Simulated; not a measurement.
Runs of the program on GdPd3. The structure is cubic, space group Pm-3m (No. 221). The conventional cell has a = 4.080 Å, b = 4.080 Å, c = 4.080 Å, α = 90.00°, β = 90.00°, γ = 90.00°. Gd (site symmetry m-3m) is surrounded by 12 Pd at 2.88 Å. Around Pd (site symmetry 4/mmm) lie 4 Gd at 2.88 Å and 8 Pd at 2.88 Å.

```tsv
task	level	cell	k mesh	points for each segment of the path	mesh quality	gap on the mesh (eV)	pressure (GPa)	moment (μB)	relaxed volume (Å³/atom)
band structure	HSE06	as given	4 × 4 × 4	4	coarse	none	(a)	7.09	-
relaxation of cell and atoms	PBE+D4	relaxed	7 × 7 × 7	-	not flagged	-	0.0	(b)	17.31
relaxation of cell and atoms	PBEsol+D3(BJ)	relaxed	7 × 7 × 7	-	not flagged	-	0.0	7.05	16.19
relaxation of cell and atoms	PBEsol+D4	relaxed	7 × 7 × 7	-	not flagged	none	0.0	7.05	16.61
single point	B3LYP	as given	4 × 4 × 4	-	coarse	none	12.0	7.09	-
```

Alike in all rows: potentials or basis built-in PAW; spin collinear, ferromagnetic start; cutoff (eV) 420; smearing fermi-dirac 0.05 eV.

Estimate the missing entries.

(a) 4.6; (b) 7.04.

Caveats: some runs use coarse meshes; spin-orbit coupling is left out, which moves the levels of the heavy elements; the PAW data sets come from PBE, with cores solved anew for the run's functional, which leaves a small shift of forces and pressure (some runs); the plane-wave basis is chosen anew once the cell has moved, so the energies of steps on either side of that aren't comparable (some runs); without U or exact exchange the f levels are misplaced, which can close gaps and shift moments and volumes (some runs); the magnetic or orbital state may not be the lowest (some runs); the thresholds are loose for stress (some runs); pairwise dispersion overbinds metals, which lowers pressure and volume (some runs).

A k mesh can miss the band edges, and the runs leave out spin-orbit coupling on Gd, Pd.

A gap of «none» marks a metal or a gap under the smearing width.

Wall times with 4 atoms in the input: PBEsol+D4 cell relaxation, 22 s; PBEsol+D3(BJ) cell relaxation, 25 s; PBE+D4 cell relaxation, 25 s; B3LYP single point, 54 s; HSE06 band structure, 4.5 min. They ran on 2 threads of Intel Xeon Platinum 8375C (Ice Lake) or Intel Xeon Platinum 8488C (Sapphire Rapids). Launch command: `dft run input.yaml --threads 2 --pin off --max-ram 5632MiB --backend cpu --events-out ev --progress --plain --runs-dir out`. Each time covers all that its run computed. The hosts were shared with other jobs. The program was a development build.
